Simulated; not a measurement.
Run this with the program through its Python package and show what comes out.

The script, `kcrcl3.py`:
```python
"""Chain to YAML and back, for KCrCl3."""

from pathlib import Path

import dft

XC = "pbe"
DISPERSION = "d3bj"

crystal = (
    dft.Lattice.of((4.9779, 0.0, 0.0), (0.0, 4.9779, 0.0), (0.0, 0.0, 4.9706))
    .atom("K", (0.0, 0.0, 0.9968))
    .atom("Cr", (0.5, 0.5, 0.4851))
    .atom("Cl", (0.5, 0.0, 0.4854))
    .atom("Cl", (0.5, 0.5, 0.985))
    .atom("Cl", (0.0, 0.5, 0.4854))
    .moments(Cr=2.1)
)

job = (
    crystal.calculation()
    .functional(XC, dispersion=DISPERSION)
    .kpoints(5)
    .occupations(dft.OccupationsMethod.COLD)
    .spin("collinear")
    .elastic("clamped_ion")
)
Path("written.yaml").write_text(job.to_yaml())
back = dft.Calculation.from_yaml("written.yaml")
print(back.to_python())
print("same input:", back.to_yaml() == job.to_yaml())
```

Output of `python kcrcl3.py`:
```text
(
    az.Lattice.of(((4.9779, 0.0, 0.0), (0.0, 4.9779, 0.0), (0.0, 0.0, 4.9706)))
    .atom("K", (0.0, 0.0, 0.9968))
    .atom("Cr", (0.5, 0.5, 0.4851))
    .atom("Cl", (0.5, 0.0, 0.4854))
    .atom("Cl", (0.5, 0.5, 0.985))
    .atom("Cl", (0.0, 0.5, 0.4854))
    .moments({"Cr": 2.1})
    .calculation()
    .kpoints(5, 5, 5)
    .functional("pbe", dispersion="d3bj")
    .spin("collinear")
    .occupations(method="cold")
    .elastic(mode="clamped_ion")
)

same input: True
```

`written.yaml`, as written:
```yaml
crystal:
  lattice:
    - [4.9779, 0.0, 0.0]
    - [0.0, 4.9779, 0.0]
    - [0.0, 0.0, 4.9706]
  atoms:
    - { symbol: K, position: [0.0, 0.0, 0.9968] }
    - { symbol: Cr, position: [0.5, 0.5, 0.4851] }
    - { symbol: Cl, position: [0.5, 0.0, 0.4854] }
    - { symbol: Cl, position: [0.5, 0.5, 0.985] }
    - { symbol: Cl, position: [0.0, 0.5, 0.4854] }
kpoints:
  mp_grid:
    grid: [5, 5, 5]
hamiltonian:
  xc: pbe
  dispersion: d3bj
magnetization:
  spin_polarized: true
  per_species:
    Cr: 2.1
scf:
  occupations:
    method: cold
elastic:
  mode: clamped_ion
```

The input is only written out: it wasn't run, and its settings aren't tested. The structure comes from a database and needn't be a stable phase.

Cost: the run behind this (5 atoms in its input) took 0.3 s of wall time on one thread of AMD EPYC 9R45 (Zen 5). The host was shared with other jobs. The program was a development build.
